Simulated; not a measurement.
Runs of the unnamed code on Fe. The structure is orthorhombic, space group Fmmm (No. 69). The conventional cell has a = 2.997 Å, b = 3.883 Å, c = 3.930 Å, α = 90.00°, β = 90.00°, γ = 90.00°. Around Fe (site symmetry mmm) lie 12 Fe at 2.45 to 2.76 Å.

| task | level | spin | cell | cutoff (eV) | smearing | gap on the mesh (eV) | pressure (GPa) | moment (μB) | V0 of scaled cells (Å³/atom) | B0 (GPa) |
| --- | --- | --- | --- | --- | --- | --- | --- | --- | --- | --- |
| single point | PBEsol | collinear, ferromagnetic start | the cell as VASP's run set it | 316 | gaussian 0.1 eV | none | -10.6 | 2.17 | - | - |
| band structure | LDA | collinear, ferromagnetic start | as given | 316 | fermi-dirac 0.05 eV | - | (a) | 2.14 | - | - |
| band structure | r2SCAN | collinear, ferromagnetic start | as given | 316 | fermi-dirac 0.05 eV | - | 6.5 | 2.64 | - | - |
| single point | PBEsol | collinear, ferromagnetic start | as given | 316 | fermi-dirac 0.05 eV | none | (b) | 2.17 | - | - |
| single point | PBEsol | off | as given | 316 | fermi-dirac 0.05 eV | none | -29.0 | - | - | - |
| equation of state | PBEsol | collinear, ferromagnetic start | as given | - | fermi-dirac 0.05 eV | - | - | - | 10.82 | (c) |
| equation of state | r2SCAN | collinear, ferromagnetic start | as given | - | fermi-dirac 0.05 eV | - | - | - | 11.81 | 188 |

Alike in all rows: potentials or basis all-electron LAPW, scalar-relativistic; k mesh 13 × 13 × 13; basis error allowed 0.001 eV/atom.

Task: Fill in the values left out.

Result: (a) -18.8; (b) -10.5; (c) 228.

Caveats: the cell was scaled at fixed shape and fractional positions, which overstates the stiffness of a crystal with free parameters, most of all of layers and chains (some runs); the pressure on the cell as given is tens of GPa (some runs).

A k mesh can miss the band edges.

A gap of «none» marks a metal or a gap under the smearing width.

Not every run made on this cell is shown here.

Wall-clock times: PBEsol single point (3 runs), 8.8 to 34 s each; LDA band structure, 36 s; r2SCAN band structure, 54 s; PBEsol equation of state, 3.1 min; r2SCAN equation of state, 4.3 min. They ran on 2 threads of various AMD EPYC, Arm Neoverse and Intel Xeon processors. This isn't a like-for-like benchmark. The hosts were shared, and the unnamed code was a development build.
